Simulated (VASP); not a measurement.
A run of VASP 6.6.1 is set up as follows.

INCAR

```
ALGO = Normal
EDIFF = 1E-6
ENCUT = 520
GGA = PS
ISIF = 2
ISMEAR = 0
LASPH = T
LCHARG = T
LELF = T
LREAL = F
LVHAR = T
LWAVE = F
NBANDS = 16
NELM = 60
PREC = Accurate
SIGMA = 0.1
```

Contents of KPOINTS:

```
k-points
0
Gamma
  6 6 6
```

File POSCAR:

```
SiRu
1.0
    2.9161240700      0.0000000000      0.0000000000
    0.0000000000      2.9161240700      0.0000000000
    0.0000000000      0.0000000000      2.9161240700
Si Ru
1 1
Direct
    0.5000000000      0.5000000000      0.5000000000
    0.0000000000      0.0000000000      0.0000000000
```

Potentials or basis: VASP PAW PBE potentials, release 64 (Si, Ru_pv).

Run with:

```console
$ cat potpaw_PBE.64/Si/POTCAR potpaw_PBE.64/Ru_pv/POTCAR > POTCAR
$ mpirun -np 1 vasp_std > vasp.out
```

Problem. Predict the pressure.

Solution. -1.0 GPa.

Problem. What does it give for the band gap on the k mesh?

Solution. None (metal or under the smearing width).

Caveat: the PAW data sets were made with another functional, which shifts forces and pressure a little.

Cost: the PBEsol single point behind this (2 atoms in its input) took 5.6 s of wall time on one MPI rank of AMD EPYC 9R45 (Zen 5). The host was shared, so the time is rough.
